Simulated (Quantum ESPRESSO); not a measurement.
# SnAs (Fm-3m) in Quantum ESPRESSO: settings compared, part 2 of 2

Quantum ESPRESSO 7.5. Earlier steps stand in the parts before.

### 4 Single point, r2SCAN, 21.54 Å³/atom

pw.in reads:

```
&CONTROL
  calculation = 'scf'
  prefix = 'pwscf'
  outdir = './tmp'
  pseudo_dir = './pseudo'
  tprnfor = .true.
  tstress = .true.
  disk_io = 'nowf'
/
&SYSTEM
  ibrav = 0
  nat = 2
  ntyp = 2
  ecutwfc = 70
  nbnd = 16
  input_dft = 'r2scan'
  occupations = 'smearing'
  smearing = 'fd'
  degauss = 0.00367493
  nosym = .true.
  nr1 = 48
  nr2 = 48
  nr3 = 48
/
&ELECTRONS
  conv_thr = 1d-08
  electron_maxstep = 120
  mixing_beta = 0.5
/
ATOMIC_SPECIES
Sn   118.7100 Sn_ONCV_PBE-1.2.upf
As    74.9216 As_ONCV_PBE-1.2.upf
CELL_PARAMETERS angstrom
   0.0000000000    2.7825143418    2.7825143418
   2.7825143418    0.0000000000    2.7825143418
   2.7825143418    2.7825143418    0.0000000000
ATOMIC_POSITIONS crystal
Sn     0.0000000000    0.0000000000    0.0000000000
As     0.5000000000    0.5000000000    0.5000000000
K_POINTS automatic
6 6 6 0 0 0
```

Potentials or basis: SG15 PBE 1.2.

On the command line:

```bash
$ OMP_NUM_THREADS=1 mpirun -n 2 pw.x -nk 2 -in pw.in > pw.out
```

pw.out:

```text
This program is part of the open-source Quantum ESPRESSO suite
     for quantum simulation of materials; please cite
         "P. Giannozzi et al., J. Phys.:Condens. Matter 21 395502 (2009);
         "P. Giannozzi et al., J. Phys.:Condens. Matter 29 465901 (2017);
         "P. Giannozzi et al., J. Chem. Phys. 152 154105 (2020);
     in publications or presentations arising from this work. More details at

     IMPORTANT: XC functional enforced from input :
     Exchange-correlation= R2SCAN
                           (   0   0   0   0   0 497 498)
     Any further DFT definition will be discarded
     Please, verify this is what you really want

     K-points division:     npool     =       2
     Subspace diagonalization in iterative solution of the eigenvalue problem:
     a serial algorithm will be used

     G-vector sticks info
     --------------------
     sticks:   dense  smooth     PW     G-vecs:    dense   smooth      PW
     Sum        1069    1069    313                23049    23049    3839

     Using Slab Decomposition

     bravais-lattice index     =            0
     lattice parameter (alat)  =       7.4362  a.u.
     unit-cell volume          =     290.7628 (a.u.)^3
     number of atoms/cell      =            2
     number of atomic types    =            2
     number of electrons       =        19.00
     number of Kohn-Sham states=           16
     kinetic-energy cutoff     =      70.0000  Ry
     charge density cutoff     =     280.0000  Ry
     scf convergence threshold =      1.0E-08
     mixing beta               =       0.5000
     number of iterations used =            8  plain     mixing
     Exchange-correlation= R2SCAN
                           (   0   0   0   0   0 497 498)

     celldm(1)=   7.436204  celldm(2)=   0.000000  celldm(3)=   0.000000
     celldm(4)=   0.000000  celldm(5)=   0.000000  celldm(6)=   0.000000

     crystal axes: (cart. coord. in units of alat)
               a(1) = (   0.000000   0.707107   0.707107 )
               a(2) = (   0.707107   0.000000   0.707107 )
               a(3) = (   0.707107   0.707107   0.000000 )

     reciprocal axes: (cart. coord. in units 2 pi/alat)
               b(1) = ( -0.707107  0.707107  0.707107 )
               b(2) = (  0.707107 -0.707107  0.707107 )
               b(3) = (  0.707107  0.707107 -0.707107 )

     PseudoPot. # 1 for Sn read from file:
     Sn_ONCV_PBE-1.2.upf
     Pseudo is Norm-conserving, Zval = 14.0
     Generated using ONCVPSP code by D. R. Hamann
     Using radial grid of  602 points,  6 beta functions with:
                l(1) =   0
                l(2) =   0
                l(3) =   1
                l(4) =   1
                l(5) =   2
                l(6) =   2

     PseudoPot. # 2 for As read from file:
     As_ONCV_PBE-1.2.upf
     Pseudo is Norm-conserving, Zval =  5.0
     Generated using ONCVPSP code by D. R. Hamann
     Using radial grid of  602 points,  6 beta functions with:
                l(1) =   0
                l(2) =   0
                l(3) =   1
                l(4) =   1
                l(5) =   2
                l(6) =   2

     atomic species   valence    mass     pseudopotential
     Sn               14.00   118.71000     Sn( 1.00)
     As                5.00    74.92160     As( 1.00)

     No symmetry found

   Cartesian axes

     site n.     atom                  positions (alat units)
         1        Sn     tau(   1) = (   0.0000000   0.0000000   0.0000000  )
         2        As     tau(   2) = (   0.7071068   0.7071068   0.7071068  )

     number of k points=   112  Fermi-Dirac smearing, width (Ry)=  0.0037

     Number of k-points >= 100: set verbosity='high' to print them.

     Dense  grid:    23049 G-vectors     FFT dimensions: (  48,  48,  48)

     WARNING: libxc functional with ID  497 depends
      on external parameters: check the user_guide of
      QE if you need to modify them or to check their
      default values.

     WARNING: libxc functional with ID  498 depends
      on external parameters: check the user_guide of
      QE if you need to modify them or to check their
      default values.

     Initial potential from superposition of free atoms

     starting charge      18.8814, renormalised to      19.0000
     Starting wfcs are random

     Self-consistent Calculation

     iteration #  1     ecut=    70.00 Ry     beta= 0.50
     Davidson diagonalization with overlap
     ethr =  1.00E-02,  avg # of iterations =  8.2

     total energy              =    -132.47911675 Ry
     estimated scf accuracy    <      13.75658730 Ry

     iteration #  2     ecut=    70.00 Ry     beta= 0.50
     Davidson diagonalization with overlap
     ethr =  1.00E-02,  avg # of iterations =  1.0

     total energy              =    -132.59266477 Ry
     estimated scf accuracy    <       4.32880419 Ry

     iteration #  3     ecut=    70.00 Ry     beta= 0.50
     Davidson diagonalization with overlap
     ethr =  1.00E-02,  avg # of iterations =  1.0
[... 22 lines left out ...]
     total energy              =    -132.59948139 Ry
     estimated scf accuracy    <       0.00000416 Ry

     iteration #  7     ecut=    70.00 Ry     beta= 0.50
     Davidson diagonalization with overlap
     ethr =  2.19E-08,  avg # of iterations =  1.6

     total energy              =    -132.59948163 Ry
     estimated scf accuracy    <       0.00000010 Ry

     iteration #  8     ecut=    70.00 Ry     beta= 0.50
     Davidson diagonalization with overlap
     ethr =  5.16E-10,  avg # of iterations =  2.0

     End of self-consistent calculation

     Number of k-points >= 100: set verbosity='high' to print the bands.

     the Fermi energy is    11.6821 ev

!    total energy              =    -132.59948164 Ry
     estimated scf accuracy    <          8.2E-09 Ry
     smearing contrib. (-TS)   =      -0.00045156 Ry
     internal energy E=F+TS    =    -132.59903008 Ry

     The total energy is F=E-TS. E is the sum of the following terms:
     one-electron contribution =     -29.60903373 Ry
     hartree contribution      =      25.17206132 Ry
     xc contribution           =     -17.30479380 Ry
     ewald contribution        =    -110.85726386 Ry

     convergence has been achieved in   8 iterations

     Forces acting on atoms (cartesian axes, Ry/au):

     atom    1 type  1   force =     0.00000173    0.00000442    0.00000025
     atom    2 type  2   force =    -0.00000173   -0.00000442   -0.00000025

     Total force =     0.000007     Total SCF correction =     0.000017
     SCF correction compared to forces is large: reduce conv_thr to get better values

     Computing stress (Cartesian axis) and pressure

          total   stress  (Ry/bohr**3)                   (kbar)     P=       83.16
   0.00056529   0.00000000  -0.00000000           83.16        0.00       -0.00
   0.00000000   0.00056529  -0.00000000            0.00       83.16       -0.00
  -0.00000000  -0.00000000   0.00056529           -0.00       -0.00       83.16

=------------------------------------------------------------------------------=
   JOB DONE.
=------------------------------------------------------------------------------=
```

What came out:

```yaml
Free_energy: -1804.1079 eV
Pressure: 8.3 GPa
Band_gap_on_the_k_mesh: none (metal or under the smearing width)
```

Caveat: the k mesh is coarse; the potentials were made for another functional, which shifts forces and pressure.

### 5 Single point, r2SCAN, 22.00 Å³/atom

Edit pw.in of step 4 so:

```diff
@@ -33,5 +33,5 @@
 CELL_PARAMETERS angstrom
-   0.0000000000    2.7825143418    2.7825143418
-   2.7825143418    0.0000000000    2.7825143418
-   2.7825143418    2.7825143418    0.0000000000
+   0.0000000000    2.8021101589    2.8021101589
+   2.8021101589    0.0000000000    2.8021101589
+   2.8021101589    2.8021101589    0.0000000000
 ATOMIC_POSITIONS crystal
```

On the command line:

```bash
$ OMP_NUM_THREADS=1 mpirun -n 2 pw.x -nk 2 -in pw.in > pw.out
```

The run converged. Its results:

```
Free energy            : -1804.1492 eV
Pressure               : 6.1 GPa
Band gap on the k mesh : none (metal or under the smearing width)
```

Caveat: the k mesh is coarse; the potentials were made for another functional, which shifts forces and pressure.

### 6 Single point, r2SCAN, 22.46 Å³/atom

Edit pw.in of step 5 so:

```diff
@@ -33,5 +33,5 @@
 CELL_PARAMETERS angstrom
-   0.0000000000    2.8021101589    2.8021101589
-   2.8021101589    0.0000000000    2.8021101589
-   2.8021101589    2.8021101589    0.0000000000
+   0.0000000000    2.8214356672    2.8214356672
+   2.8214356672    0.0000000000    2.8214356672
+   2.8214356672    2.8214356672    0.0000000000
 ATOMIC_POSITIONS crystal
```

Potentials or basis: SG15 PBE 1.2.

On the command line:

```bash
$ OMP_NUM_THREADS=1 mpirun -n 2 pw.x -nk 2 -in pw.in > pw.out
```

The run converged. Its results:

* Free energy: -1804.1789 eV
* Pressure: 4.2 GPa
* Band gap on the k mesh: none (metal or under the smearing width)

Caveat: the k mesh is coarse; the potentials were made for another functional, which shifts forces and pressure.

### 7 Single point, r2SCAN, 22.92 Å³/atom

Edit pw.in of step 6 so:

```diff
@@ -33,5 +33,5 @@
 CELL_PARAMETERS angstrom
-   0.0000000000    2.8214356672    2.8214356672
-   2.8214356672    0.0000000000    2.8214356672
-   2.8214356672    2.8214356672    0.0000000000
+   0.0000000000    2.8405000000    2.8405000000
+   2.8405000000    0.0000000000    2.8405000000
+   2.8405000000    2.8405000000    0.0000000000
 ATOMIC_POSITIONS crystal
```

On the command line:

```bash
$ OMP_NUM_THREADS=1 mpirun -n 2 pw.x -nk 2 -in pw.in > pw.out
```

It converged, with:

```
Free energy            : -1804.1980 eV
Pressure               : 2.5 GPa
Band gap on the k mesh : none (metal or under the smearing width)
```

Caveat: the k mesh is coarse; the potentials were made for another functional, which shifts forces and pressure.

### 8 Single point, r2SCAN, 23.38 Å³/atom

Edit pw.in of step 7 so:

```diff
@@ -33,5 +33,5 @@
 CELL_PARAMETERS angstrom
-   0.0000000000    2.8405000000    2.8405000000
-   2.8405000000    0.0000000000    2.8405000000
-   2.8405000000    2.8405000000    0.0000000000
+   0.0000000000    2.8593118065    2.8593118065
+   2.8593118065    0.0000000000    2.8593118065
+   2.8593118065    2.8593118065    0.0000000000
 ATOMIC_POSITIONS crystal
```

On the command line:

```bash
$ OMP_NUM_THREADS=1 mpirun -n 2 pw.x -nk 2 -in pw.in > pw.out
```

Results (log left out):

| Property | Result |
| --- | --- |
| Free energy | -1804.2078 eV |
| Pressure | 0.9 GPa |
| Band gap on the k mesh | none (metal or under the smearing width) |

Caveat: the k mesh is coarse; the potentials were made for another functional, which shifts forces and pressure.

### 9 Single point, r2SCAN, 23.84 Å³/atom

Edit pw.in of step 8 so:

```diff
@@ -33,5 +33,5 @@
 CELL_PARAMETERS angstrom
-   0.0000000000    2.8593118065    2.8593118065
-   2.8593118065    0.0000000000    2.8593118065
-   2.8593118065    2.8593118065    0.0000000000
+   0.0000000000    2.8778792866    2.8778792866
+   2.8778792866    0.0000000000    2.8778792866
+   2.8778792866    2.8778792866    0.0000000000
 ATOMIC_POSITIONS crystal
```

Potentials or basis: SG15 PBE 1.2.

On the command line:

```bash
$ OMP_NUM_THREADS=1 mpirun -n 2 pw.x -nk 2 -in pw.in > pw.out
```

Results (log left out):

```
Free energy            : -1804.2092 eV
Pressure               : -0.4 GPa
Band gap on the k mesh : none (metal or under the smearing width)
```

Caveat: the k mesh is coarse; the potentials were made for another functional, which shifts forces and pressure.

### 10 Single point, r2SCAN, 24.29 Å³/atom

Edit pw.in of step 9 so:

```diff
@@ -33,5 +33,5 @@
 CELL_PARAMETERS angstrom
-   0.0000000000    2.8778792866    2.8778792866
-   2.8778792866    0.0000000000    2.8778792866
-   2.8778792866    2.8778792866    0.0000000000
+   0.0000000000    2.8962102221    2.8962102221
+   2.8962102221    0.0000000000    2.8962102221
+   2.8962102221    2.8962102221    0.0000000000
 ATOMIC_POSITIONS crystal
```

On the command line:

```bash
$ OMP_NUM_THREADS=1 mpirun -n 2 pw.x -nk 2 -in pw.in > pw.out
```

The run converged. Its results:

```yaml
Free_energy: -1804.2033 eV
Pressure: -1.7 GPa
Band_gap_on_the_k_mesh: none (metal or under the smearing width)
```

Caveat: the k mesh is coarse; the potentials were made for another functional, which shifts forces and pressure.

### 11 Equation of state, r2SCAN

No new run: the results of the series are fitted here.

Results:

- Equilibrium volume: 23.69 Å³/atom
- Bulk modulus: 70 GPa
- Pressure derivative of the bulk modulus: 4.9

Energy against volume, from the lowest point:
```tsv
volume (Å³/atom)	energy (meV/atom)
21.543	50.69
22.002	30.00
22.460	15.19
22.918	5.62
23.377	0.72
23.835	0.00
24.294	3.00
```

Caveat: the potentials were made for another functional, which shifts forces and pressure.

### 12 Overview

| task | level | potentials or basis | k mesh | cutoff (eV) | form of the LDA correlation | SCF threshold | symmetry | gap on the mesh (eV) | pressure (GPa) |
| --- | --- | --- | --- | --- | --- | --- | --- | --- | --- |
| band structure | LDA | GBRV 1.5 LDA | 8 × 8 × 8 | 925 | PZ81 | 4e-10 Ry | - | none | -0.3 |
| band structure | r2SCAN | SG15 PBE 1.2 | 6 × 6 × 6 | 952 | - | 1e-08 Ry | off | none | 2.5 |
| equation of state | r2SCAN | SG15 PBE 1.2 | 6 × 6 × 6 | 952 | - | 1e-08 Ry | off | - | - |

Alike in all rows: no spin polarisation; cell as given; smearing fermi-dirac 0.05 eV.

Caveats: spin-orbit coupling is left out, which moves the levels of the heavy elements (some runs); the potentials were made for another functional, which shifts forces and pressure (some runs); some levels on the path didn't converge (some runs).

Total energies depend on the potentials used, so only differences within one code and one set of settings carry meaning.
